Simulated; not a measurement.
# TlBr: a single-point run

Aim: a sound single-point run of TlBr. The structure is shown as the input types it.

Method: density functional or hybrid calculation with the settings of its input, plane waves (as first typed).

2 further runs of the same task are left out: 2 that didn't finish.

## Step 1: The system as given

Symmetry: Pm-3m, No. 221, cubic system. The conventional cell has a = 3.946 Å, b = 3.946 Å, c = 3.946 Å, α = 90.00°, β = 90.00°, γ = 90.00°. Around Tl (site symmetry m-3m) lie 8 Br at 3.42 Å. Br (site symmetry m-3m) is surrounded by 8 Tl at 3.42 Å.

As a file:

```xyz
2
Lattice="3.9462 0.0000 0.0000 0.0000 3.9462 0.0000 0.0000 0.0000 3.9462" Properties=species:S:1:pos:R:3 pbc="T T T"
Tl    0.0000    0.0000    0.0000
Br    1.9731    1.9731    1.9731
```

## Step 2: Running it

Contents of input.yaml:

```yaml
crystal:
  lattice:
    - [3.9461933165, 0.0, 0.0]
    - [0.0, 3.9461933165, 0.0]
    - [0.0, 0.0, 3.9461933165]
  atoms:
    - { symbol: Tl, position: [0.0, 0.0, 0.0] }
    - { symbol: Br, position: [0.5, 0.5, 0.5] }
kpoints:
  mp_grid: { grid: [4, 4, 4] }
hamiltonian:
  xc: r2scan
scf:
  occupations: { method: fixed }
  n_extra_bands: 4
  max_iter: 79
output:
  forces: true
  stress: true
  eigenvalues: true
basis:
  ecutwfc: 160
```

Command:

```console
> dft run input.yaml --threads 4 --pin off --max-ram 3686MiB --backend cpu --events-out ev --progress --plain --runs-dir out
```

What happens when this is run?

This run ends as converged, with warnings (cutoff below recommended). Its log warns: «basis.ecutwfc = 160 eV is below the records' recommended 500 eV ...»

In the input, basis.ecutwfc is 160. The cutoff lies far under what these potentials need. The potentials' recommended cutoff is 500 eV.

Run again and compare: delete basis.ecutwfc (the default then holds).

Of two timed runs behind this (inputs of 2 atoms), the shorter took 0.87 s of wall time and the longer 1.4 s, on 4 threads (processor not recorded). For example: r2SCAN single point, 1.4 s. The program was a development build.
